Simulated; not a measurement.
K2Te: frozen-core PAW against all-electron methods

```
CELL_PARAMETERS angstrom
0.00000 4.07600 4.07600
4.07600 0.00000 4.07600
4.07600 4.07600 0.00000
ATOMIC_POSITIONS crystal
K 0.25000 0.25000 0.25000
K 0.75000 0.75000 0.75000
Te 0.00000 0.00000 0.00000
```

Atoms are numbered in the order listed.

The cell is COD entry 1011377, as deposited and not checked against the literature; nothing was relaxed.

No spin–orbit coupling, which matters for the heavy atoms here.

Levels of theory: DFT, PBE, PAW with the program's default frozen-core files, scalar-relativistic; DFT, PBE, all-electron PAW with datasets made for the crystal, scalar-relativistic; DFT, PBE, all-electron LAPW, scalar-relativistic.

For PAW: a Γ-centred 9×9×9 k mesh, Fermi–Dirac smearing of 0.05 eV, cutoff 420 eV, no spin polarisation. The crystal-made all-electron datasets (AE datasets) take a cutoff of 220 eV at this cell. LAPW targets a basis error of 0.5 meV/atom. The runs share mesh, smearing and spin set-up. Plane-wave (PAW) pressures include the program's estimate of the Pulay term.

Stress and pressure are positive in compression.

Levels count from the top of the valence band.

| quantity | PAW | AE datasets | LAPW |
| --- | --- | --- | --- |
| pressure (GPa) | 0.41 | 0.41 | 0.41 |
| band gap (eV) | 2.208 | 2.208 | 2.207 |
| highest filled level at U (eV) | -0.010 | -0.010 | -0.010 |
| lowest empty level at U (eV) | 3.442 | 3.441 | 3.440 |
| highest filled level at X (eV) | -0.023 | -0.023 | -0.023 |
| lowest empty level at X (eV) | 3.152 | 3.151 | 3.150 |
| highest filled level at Γ (eV) | -0.056 | -0.056 | -0.056 |
| lowest empty level at Γ (eV) | 2.208 | 2.208 | 2.207 |

Run times: 3 timed runs behind this (inputs of 3 atoms) took 25 to 30 s of wall time each, on one thread (processor not recorded). The program was a development build.
